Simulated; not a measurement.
A run on SrH₂Br₂O

```yaml
crystal:
  lattice:
    - [11.591264, 0.0, 0.0]
    - [0.0, 4.336146, 0.0]
    - [0.0, 0.0, 9.351804]
  atoms:
    - { symbol: Sr, position: [0.688744, 0.25, 0.386996] }
    - { symbol: Sr, position: [0.188744, 0.25, 0.113004] }
    - { symbol: Sr, position: [0.311256, 0.75, 0.613004] }
    - { symbol: Sr, position: [0.811256, 0.75, 0.886996] }
    - { symbol: H, position: [0.878654, 0.75, 0.306061] }
    - { symbol: H, position: [0.378654, 0.75, 0.193939] }
    - { symbol: H, position: [0.121346, 0.25, 0.693939] }
    - { symbol: H, position: [0.621346, 0.25, 0.806061] }
    - { symbol: H, position: [0.877879, 0.75, 0.472598] }
    - { symbol: H, position: [0.377879, 0.75, 0.027402] }
    - { symbol: H, position: [0.122121, 0.25, 0.527402] }
    - { symbol: H, position: [0.622121, 0.25, 0.972598] }
    - { symbol: Br, position: [0.600552, 0.75, 0.613185] }
    - { symbol: Br, position: [0.100552, 0.75, 0.886815] }
    - { symbol: Br, position: [0.399448, 0.25, 0.386815] }
    - { symbol: Br, position: [0.899448, 0.25, 0.113185] }
    - { symbol: Br, position: [0.615904, 0.75, 0.153831] }
    - { symbol: Br, position: [0.115904, 0.75, 0.346169] }
    - { symbol: Br, position: [0.384096, 0.25, 0.846169] }
    - { symbol: Br, position: [0.884096, 0.25, 0.653831] }
    - { symbol: O, position: [0.826468, 0.75, 0.389126] }
    - { symbol: O, position: [0.326468, 0.75, 0.110874] }
    - { symbol: O, position: [0.173532, 0.25, 0.610874] }
    - { symbol: O, position: [0.673532, 0.25, 0.889126] }
kpoints:
  mp_grid: { grid: [2, 5, 3] }
scf:
  occupations: { method: fermi_dirac, width: 0.02 }
  max_iter: 75
hamiltonian:
  xc: pbe
  pseudopotentials: { kind: paw }
  hubbard: { sites: [{ species: O, l: f, u_eff: 4.0 }] }
output:
  forces: true
  stress: true
  populations: true
  efg:
    quadrupole_moments_barn: { Sr: 0.305, H: 0.00285783, Br: 0.2579, O: -0.02558 }
    contact_densities: true
```

```sh
dft run input.yaml --threads 1 --pin off --max-ram 2560MiB --backend cpu --events-out ev --progress --plain --runs-dir out
```

(1) Does this calculation finish, and if not, why?

Results:

(1) The input was rejected before any iteration. The input holds a U on a shell that isn't there. The program says:

```
Error: inconsistent input (hamiltonian.hubbard.sites[].l, hamiltonian.hubbard.sites[].shell): the file of O doesn't list 4f, and it can't be added: PBE doesn't bind the shell 4f of the free atom, whose level lies at +1.15 eV. Type an atom or ion with it (hamiltonian.pseudopotentials.projection_atoms), take another file or name another shell
```

Against a sound input the change was `hamiltonian.hubbard`: not typed → {sites: [{species: O, l: f, u_eff: 4.0}]}; `scf.max_iter`: not typed → 75.

With the sound settings the run converges and gives V_zz (10²¹ V/m²) Sr -3.51 (η 0.28), H5 3.68 (η 0.11), H9 3.76 (η 0.11), Br13 0.70 (η 0.64), Br17 -4.92 (η 0.16), O -13.58 (η 0.83); a site carries the number of its first atom in the input. Without spin–orbit coupling (the program notes it for Sr) the gradients can shift by some per cent, and by up to a factor of two, as the program warns. The lattice is static: at room temperature water may turn and average the couplings of its hydrogen.
